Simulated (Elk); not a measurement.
## Band table of CdS, speed of light × 0.8

```yaml
crystal:
  lattice:
    - [0.00000, 2.91650, 2.91650]
    - [2.91650, 0.00000, 2.91650]
    - [2.91650, 2.91650, 0.00000]
  atoms:
    - { symbol: Cd, position: [0.00000, 0.00000, 0.00000] }
    - { symbol: S, position: [0.25000, 0.25000, 0.25000] }
```

The cell is entry 9000108 of the Crystallography Open Database, unrelaxed.

All numbers are PBE results (with spin–orbit coupling) from Elk 11.2.3 (with local patches), with a Γ-centred 9×9×9 k mesh, Fermi–Dirac smearing of 0.054 eV, R·Kmax = 7.5, lmax = 8, sphere radii Cd 2.45, S 2.07 bohr, no spin polarisation. Methods: all-electron APW+lo with Dirac cores.

This run: speed of light scaled by 0.8.

The speed of light is scaled for the sake of the experiment; factors under 1 make relativity stronger than in nature.

The Elk basis is close to the shipped one, so empty levels can be off by a tenth of an eV or more.

Path points, in fractions of the reciprocal vectors: Γ (0.000, 0.000, 0.000), X (-0.500, -0.500, 0.000), U (-0.375, -0.375, 0.250), K (-0.375, 0.000, 0.375), L (0.000, 0.000, 0.500), W (-0.500, -0.250, 0.250). The distance column jumps between branches of the path. Levels in eV from the valence-band top; bands 7 to 28, counted from the lowest band of the run. The gap is 0.78 eV.

```
# k(1/Å) point b7 b8 b9 b10 b11 b12 b13 b14 b15 b16 b17 b18 b19 b20 b21 b22 b23 b24 b25 b26 b27 b28
0.000 Γ -12.55 -12.55 -7.88 -7.88 -7.88 -7.88 -7.09 -7.09 -6.68 -6.68 -6.68 -6.68 -0.06 -0.06 0.00 0.00 0.00 0.00 0.78 0.78 6.02 6.02
0.154 - -12.52 -12.52 -7.88 -7.88 -7.86 -7.86 -7.07 -7.07 -6.69 -6.69 -6.66 -6.66 -0.57 -0.57 -0.15 -0.15 -0.12 -0.12 1.36 1.36 5.97 5.97
0.308 - -12.44 -12.44 -7.86 -7.86 -7.81 -7.81 -7.03 -7.03 -6.71 -6.71 -6.63 -6.63 -1.34 -1.34 -0.45 -0.45 -0.43 -0.43 2.22 2.22 5.51 5.51
0.462 - -12.32 -12.32 -7.83 -7.83 -7.74 -7.74 -6.96 -6.96 -6.71 -6.71 -6.59 -6.59 -2.09 -2.09 -0.86 -0.86 -0.84 -0.84 3.03 3.03 4.89 4.89
0.616 - -12.18 -12.18 -7.80 -7.80 -7.64 -7.64 -6.89 -6.89 -6.70 -6.70 -6.53 -6.53 -2.81 -2.81 -1.28 -1.28 -1.25 -1.25 3.60 3.60 4.38 4.38
0.769 - -12.06 -12.06 -7.76 -7.76 -7.54 -7.54 -6.83 -6.83 -6.65 -6.65 -6.43 -6.43 -3.46 -3.46 -1.63 -1.63 -1.61 -1.61 3.76 3.76 4.10 4.10
0.923 - -11.97 -11.97 -7.74 -7.74 -7.45 -7.45 -6.80 -6.80 -6.60 -6.60 -6.30 -6.30 -3.96 -3.96 -1.87 -1.87 -1.85 -1.85 3.62 3.62 4.05 4.05
1.077 X -11.94 -11.94 -7.74 -7.74 -7.42 -7.42 -6.79 -6.79 -6.58 -6.58 -6.22 -6.22 -4.16 -4.16 -1.95 -1.95 -1.93 -1.93 3.55 3.55 4.03 4.03
1.204 - -11.94 -11.94 -7.75 -7.71 -7.49 -7.35 -6.81 -6.75 -6.63 -6.54 -6.23 -6.18 -4.17 -4.16 -2.10 -2.04 -1.90 -1.89 3.68 3.70 4.16 4.16
1.331 - -11.95 -11.94 -7.76 -7.67 -7.57 -7.31 -6.82 -6.73 -6.65 -6.52 -6.22 -6.11 -4.19 -4.15 -2.39 -2.31 -1.78 -1.76 3.90 3.90 4.63 4.63
1.458 U -11.96 -11.95 -7.76 -7.64 -7.64 -7.29 -6.82 -6.77 -6.61 -6.52 -6.22 -6.06 -4.21 -4.16 -2.61 -2.53 -1.60 -1.57 4.06 4.07 5.22 5.24
2.118 K -11.96 -11.95 -7.76 -7.64 -7.64 -7.29 -6.82 -6.77 -6.61 -6.52 -6.22 -6.06 -4.21 -4.16 -2.61 -2.53 -1.60 -1.57 4.06 4.07 5.22 5.24
2.260 - -11.98 -11.98 -7.77 -7.71 -7.61 -7.29 -6.82 -6.82 -6.57 -6.53 -6.28 -6.09 -4.18 -4.11 -2.62 -2.56 -1.33 -1.29 4.17 4.20 5.62 5.69
2.403 - -12.04 -12.04 -7.77 -7.76 -7.62 -7.35 -6.86 -6.82 -6.57 -6.56 -6.43 -6.22 -3.95 -3.89 -2.38 -2.33 -1.03 -0.99 4.10 4.13 5.87 5.97
2.546 - -12.12 -12.12 -7.81 -7.78 -7.66 -7.46 -6.90 -6.84 -6.61 -6.60 -6.58 -6.40 -3.50 -3.48 -1.95 -1.91 -0.74 -0.69 3.78 3.79 6.15 6.26
2.689 - -12.23 -12.23 -7.84 -7.80 -7.72 -7.59 -6.94 -6.89 -6.67 -6.65 -6.64 -6.51 -2.89 -2.89 -1.43 -1.39 -0.48 -0.43 3.27 3.28 5.91 6.02
2.832 - -12.35 -12.35 -7.87 -7.82 -7.78 -7.72 -7.00 -6.97 -6.70 -6.67 -6.67 -6.58 -2.18 -2.16 -0.90 -0.86 -0.28 -0.23 2.65 2.67 5.77 5.87
2.975 - -12.45 -12.45 -7.88 -7.84 -7.84 -7.81 -7.04 -7.03 -6.70 -6.69 -6.68 -6.62 -1.39 -1.36 -0.44 -0.41 -0.14 -0.10 1.98 2.00 5.86 5.94
3.117 - -12.53 -12.53 -7.89 -7.87 -7.86 -7.86 -7.07 -7.07 -6.69 -6.68 -6.67 -6.65 -0.57 -0.55 -0.14 -0.12 -0.05 -0.03 1.28 1.29 6.01 6.03
3.260 Γ -12.55 -12.55 -7.88 -7.88 -7.88 -7.88 -7.09 -7.09 -6.68 -6.68 -6.68 -6.68 -0.06 -0.06 0.00 0.00 0.00 0.00 0.78 0.78 6.02 6.02
3.416 - -12.52 -12.52 -7.89 -7.86 -7.86 -7.86 -7.07 -7.07 -6.69 -6.68 -6.68 -6.65 -0.66 -0.66 -0.10 -0.10 -0.07 -0.04 1.33 1.33 6.02 6.02
3.571 - -12.44 -12.44 -7.89 -7.84 -7.81 -7.81 -7.03 -7.03 -6.68 -6.68 -6.68 -6.62 -1.62 -1.62 -0.25 -0.25 -0.23 -0.18 2.01 2.01 5.97 5.97
3.727 - -12.32 -12.32 -7.88 -7.83 -7.71 -7.71 -6.97 -6.97 -6.67 -6.67 -6.66 -6.58 -2.61 -2.61 -0.45 -0.45 -0.43 -0.38 2.46 2.46 6.12 6.12
3.882 - -12.21 -12.21 -7.87 -7.82 -7.59 -7.59 -6.93 -6.93 -6.62 -6.57 -6.57 -6.55 -3.53 -3.53 -0.64 -0.64 -0.61 -0.56 2.63 2.63 6.57 6.57
4.038 - -12.12 -12.12 -7.85 -7.82 -7.48 -7.48 -6.92 -6.92 -6.57 -6.53 -6.38 -6.38 -4.27 -4.27 -0.77 -0.77 -0.73 -0.71 2.66 2.66 6.81 6.81
4.193 L -12.09 -12.09 -7.84 -7.84 -7.43 -7.43 -6.92 -6.92 -6.54 -6.54 -6.26 -6.26 -4.59 -4.59 -0.82 -0.82 -0.77 -0.77 2.66 2.66 6.81 6.81
4.320 - -12.08 -12.08 -7.83 -7.83 -7.49 -7.38 -6.92 -6.90 -6.55 -6.54 -6.29 -6.22 -4.56 -4.55 -1.04 -0.99 -0.86 -0.83 2.88 2.90 6.55 6.67
4.447 - -12.05 -12.05 -7.81 -7.80 -7.53 -7.34 -6.90 -6.86 -6.55 -6.55 -6.30 -6.17 -4.47 -4.45 -1.52 -1.46 -1.03 -0.98 3.42 3.43 6.11 6.22
4.574 - -12.02 -12.02 -7.78 -7.77 -7.57 -7.31 -6.87 -6.83 -6.57 -6.55 -6.28 -6.13 -4.34 -4.30 -2.03 -1.96 -1.30 -1.23 4.02 4.03 5.76 5.85
4.701 - -11.98 -11.98 -7.74 -7.73 -7.60 -7.29 -6.84 -6.79 -6.58 -6.55 -6.25 -6.08 -4.23 -4.18 -2.39 -2.32 -1.64 -1.55 4.53 4.55 5.56 5.63
4.828 - -11.95 -11.95 -7.71 -7.71 -7.63 -7.28 -6.83 -6.74 -6.59 -6.55 -6.20 -6.04 -4.19 -4.14 -2.49 -2.40 -1.99 -1.90 4.85 4.90 5.47 5.52
4.955 W -11.94 -11.94 -7.70 -7.69 -7.64 -7.27 -6.83 -6.72 -6.60 -6.55 -6.18 -6.02 -4.19 -4.15 -2.40 -2.27 -2.23 -2.18 4.97 5.03 5.42 5.46
5.089 - -11.94 -11.94 -7.73 -7.65 -7.64 -7.28 -6.82 -6.71 -6.63 -6.53 -6.19 -6.04 -4.18 -4.15 -2.34 -2.22 -2.19 -2.14 4.81 4.85 4.95 4.98
5.224 - -11.94 -11.94 -7.75 -7.68 -7.58 -7.30 -6.82 -6.69 -6.69 -6.52 -6.21 -6.11 -4.18 -4.15 -2.20 -2.11 -2.09 -2.05 4.23 4.28 4.46 4.48
5.359 - -11.94 -11.94 -7.75 -7.71 -7.50 -7.35 -6.81 -6.75 -6.64 -6.53 -6.23 -6.18 -4.17 -4.16 -2.04 -1.99 -1.98 -1.96 3.72 3.76 4.15 4.16
5.493 X -11.94 -11.94 -7.74 -7.74 -7.42 -7.42 -6.79 -6.79 -6.58 -6.58 -6.22 -6.22 -4.16 -4.16 -1.95 -1.95 -1.93 -1.93 3.55 3.55 4.03 4.03
```

Time and hardware: the Elk run behind this (2 atoms in its input) took 2.6 min on one thread of Arm Neoverse N1. The command was `OMP_NUM_THREADS=1 elk`. The host was shared with other jobs.
